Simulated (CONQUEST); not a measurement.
This CONQUEST 1.3 run on NaBi needs a look.

File Conquest_input:

```
IO.Title NaBi
IO.Coordinates coords.dat
IO.FractionalAtomicCoords T
IO.Iprint 2
IO.Iprint_init 1
General.NumberOfSpecies 2
General.PseudopotentialType hamann
AtomMove.TypeOfRun static
AtomMove.FullStress T
Grid.GridCutoff 80
DM.SolutionMethod diagon
Diag.MPMesh T
Diag.GammaCentred T
Diag.MPMeshX 4
Diag.MPMeshY 4
Diag.MPMeshZ 3
Diag.kT 0.00734986
minE.SCTolerance 1e-6
Diag.SmearingType 1
Diag.MPOrder 1
SC.MaxIters 80
IO.AtomChargeOutput T
SC.LinearMixingFactor 1.8
SC.MaxPulay 1
%block ChemicalSpeciesLabel
1 208.980 Bi
2 22.990 Na
%endblock
```

The input coords.dat:

```
    6.4349022404     0.0000000000     0.0000000000
    0.0000000000     6.4349022404     0.0000000000
    0.0000000000     0.0000000000     9.1975590024
2
  0.0000000000   0.0000000000   0.0000000000 1 T T T
  0.5000000000   0.5000000000   0.5000000000 2 T T T
```

Potentials or basis: PseudoDojo NC PBE, SZP, grid cutoff 80 Ha.

Run with:

```sh
$ Conquest
```

Output:

```text
Simulation cell dimensions:     6.4349 a0 x     6.4349 a0 x     9.1976 a0

      Atomic coordinates (a0)
         Atom         X         Y         Z  Species
            1    0.0000    0.0000    0.0000        1
            2    3.2175    3.2175    4.5988        2

         Monkhorst-Pack mesh:   4 x   4 x   3 gamma-centred
        This calculation includes non-local pseudopotentials,
         with a maximum core radius of     10.45701571

    Job title: NaBi
    Job to be run: static calculation

    Ground state search:
      Support functions represented with PAO basis
      1:1 PAO to SF mapping
      Non-spin-polarised electrons
      Solving for the K matrix using diagonalisation
[... 95 lines left out ...]
          Free Energy (E-TS)               :     -2274.384478429996307 Ha
          DFT Total Energy                 :       -89.404555949402265 Ha
          Total number of electrons        :        24.000293124115103
    PulayMixSC: Pulay iteration    74 residual:              0.65978E+00
          Harris-Foulkes Energy            :     -2253.654232526216219 Ha
          GroundState Energy (kT --> 0)    :     -2253.654447727573370 Ha
          Free Energy (E-TS)               :     -2253.654555328251718 Ha
          DFT Total Energy                 :       -83.665723066228196 Ha
          Total number of electrons        :        23.999678811700161
    PulayMixSC: Pulay iteration    75 residual:              0.65978E+00
          Harris-Foulkes Energy            :     -2274.385128188831914 Ha
          GroundState Energy (kT --> 0)    :     -2274.385104517237323 Ha
          Free Energy (E-TS)               :     -2274.385092681439801 Ha
[... 13 lines left out ...]
          DFT Total Energy                 :       -89.404555962684057 Ha
          Total number of electrons        :        24.000295688581627
    PulayMixSC: Pulay iteration    78 residual:              0.65978E+00
          Harris-Foulkes Energy            :     -2253.655049487050292 Ha
          GroundState Energy (kT --> 0)    :     -2253.655264681495737 Ha
          Free Energy (E-TS)               :     -2253.655372278718460 Ha
          DFT Total Energy                 :       -83.665723395936752 Ha
          Total number of electrons        :        23.999677052912521
    PulayMixSC: Pulay iteration    79 residual:              0.65978E+00
          Harris-Foulkes Energy            :     -2274.385786706203362 Ha
          GroundState Energy (kT --> 0)    :     -2274.385763037407742 Ha
          Free Energy (E-TS)               :     -2274.385751203009931 Ha
          DFT Total Energy                 :       -89.404553392320423 Ha
          Total number of electrons        :        24.000292441041228
    PulayMixSC: Pulay iteration    80 residual:              0.65978E+00
          ********** LateSC **********
  Error in process    1
  lateSC: too many iterations:         80        80

MPI_ABORT
```

Question: How did it end, and where is the flaw?

Answer: No converged result was reached. The input holds a flaw that was put in on purpose: mixing factor far too high (SC.LinearMixingFactor = 1.8; SC.MaxPulay = 1).

Of two timed runs behind this (1 unconverged or failed), the shorter lasted 42 s of wall time and the longer 60 s, on one thread of Intel Xeon 6975P-C (Granite Rapids) or Intel Xeon Platinum 8488C (Sapphire Rapids). The hosts were shared with other jobs, which can slow a run.
